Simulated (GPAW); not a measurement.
Runs of GPAW 26.7.0 on Hf2AlSi. It takes space group Amm2 (No. 38, orthorhombic). Conventional cell: a = 3.828 Å, b = 3.780 Å, c = 10.085 Å, α = 90.00°, β = 90.00°, γ = 90.00°. Hf (site symmetry mm2) has 3 Si at 2.77 to 2.96 Å and 4 Al at 2.78 Å as nearest neighbours. Hf (site symmetry mm2) has 4 Si at 2.77 Å and 3 Al at 2.78 to 2.95 Å as nearest neighbours. Si (site symmetry mm2) has 2 Al at 2.48 Å and 5 Hf at 2.77 Å as nearest neighbours. Al (site symmetry mm2) has 2 Si at 2.48 Å and 5 Hf at 2.78 Å as nearest neighbours. The cell comes from a database or a generator and needn't be the stable form of this composition.

| task | level | potentials or basis | cell | k mesh | band path | band points | gap on the mesh (eV) | pressure (GPa) | largest force (eV/Å) |
| --- | --- | --- | --- | --- | --- | --- | --- | --- | --- |
| band structure | PBEsol | PAW data sets generated in the run's folder for this functional, pw | as given | 5 × 5 × 5 | GXSRAZGYX1A1TY,ZT | 60 | - | -3.5 | 0.09 |
| band structure | LDA | the program's PAW data sets (release 1.2.1) made for this functional, pw | as given | 5 × 5 × 5 | GXSRAZGYX1A1TY,ZT | 60 | - | (a) | 0.09 |
| single point | PBEsol | PAW data sets generated in the run's folder for this functional, pw | atoms moved at random, drawn with an rms of 0.05 Å | 7 × 8 × 8 | - | - | none | -3.1 | 0.80 |
| single point | PBEsol | PAW data sets generated in the run's folder for this functional, pw | as given | 7 × 8 × 8 | - | - | none | -3.4 | 0.09 |

Alike in all rows: no spin polarisation; cutoff (eV) 600; smearing fermi-dirac 0.05 eV.

**Question.** Estimate the missing entries.

**Answer.** (a) -7.0.

Caveats: spin-orbit coupling is left out, which moves the levels of the heavy elements (some runs).

A k mesh can miss the band edges, and the runs leave out spin-orbit coupling on Hf.

A gap of «none» marks a metal or a gap under the smearing width.

Wall-clock times with 4 atoms in the input: LDA band structure, 2 min; PBEsol band structure, 2 min; PBEsol single point (2 runs), 2.4 to 6.6 min each. They ran on one thread of Arm Neoverse V2. The times give a sense of scale, and aren't a controlled comparison. The hosts were shared with other jobs, which can slow a run.
